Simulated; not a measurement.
A run of the program is set up as follows.

File input.yaml:

```yaml
crystal:
  lattice:
    - [0.0, 3.169, 3.169]
    - [3.169, 0.0, 3.169]
    - [3.169, 3.169, 0.0]
  atoms:
    - { symbol: Ir, position: [0.0, 0.0, 0.0] }
    - { symbol: Sn, position: [0.75, 0.75, 0.75] }
    - { symbol: Sn, position: [0.25, 0.25, 0.25] }
hamiltonian:
  xc: pbe
  pseudopotentials: { kind: paw }
kpoints:
  mp_grid: { grid: [7, 7, 7] }
scf:
  occupations: { method: gaussian, width: 0.014 }
output:
  forces: true
  stress: true
  eigenvalues: true
```

Potentials or basis: built-in PAW.

The run is started by

```bash
$ dft run input.yaml --threads 2 --pin off --max-ram 5632MiB --backend cpu --events-out ev --progress --plain --runs-dir out
```

(1) Predict the pressure.

(2) What does it give for the band gap on the k mesh?

Answers

(1) 5.2 GPa.

(2) none (metal or under the smearing width).
